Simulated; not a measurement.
## EuZnGe

Level of theory: DFT, PBE+U (U_eff = 6 eV on Eu 4f), scalar-relativistic, collinear spin; plane waves to 420 eV with PAW datasets, Γ-centred 4×4×2 mesh, 0.05 eV Gaussian smearing; PAW files: the program's generated set soft_2.

```xyz
6
Lattice="4.3590 0.0000 0.0000 -2.1795 3.7750 0.0000 0.0000 0.0000 8.7694" Properties=species:S:1:pos:R:3 pbc="T T T"
Eu    0.0000    0.0000    4.3847
Eu    0.0000    0.0000    0.0000
Ge    2.1795    1.2583    2.1924
Ge    0.0000    2.5167    6.5771
Zn    2.1795    1.2583    6.5771
Zn    0.0000    2.5167    2.1924
```

The chain of runs began from a structure of the Materials Project database, expanded in volume; all values here are this work's own. Such entries can be computed or ordered models and not known phases.

Starting moments: Eu 7.6 μB on each such atom, all parallel.

The open shells were started in several ways at this geometry:
- carried from the relaxation
- from atoms, symmetry kept, no search for lower states
- from atoms, default search
- from atoms, wider search

(1) Do they end in different states?

Answer:

(1) No. All 4 end within 0.5 meV/atom, with a gap of zero (metallic), spin moments Eu 6.95 μB and occupations Eu1 up: 0.99 0.99 0.99 1.00 1.00 1.00 1.00; Eu1 down: 0.00 0.00 0.00 0.00 0.00 0.00 0.00; Eu2 up: 0.99 0.99 0.99 1.00 1.00 1.00 1.00; Eu2 down: 0.00 0.00 0.00 0.00 0.00 0.00 0.00.

Scalar-relativistic only: spin–orbit splittings of the heavy atoms' levels are missing. Site moments are of spin, integrated over atomic spheres. The k-mesh is coarse, so small energy differences aren't converged.

Cost: 5 of the runs behind this (inputs of 6 atoms) needed 4 to 84 s of wall time each (median 54 s), on 4 threads of Arm Neoverse V2. Launch command: `dft run input.yaml --threads 4 --pin off --max-ram 7168MiB --backend cpu --events-out ev --progress --plain --runs-dir out`. The hosts were shared, so the times are rough. The program was a development build.
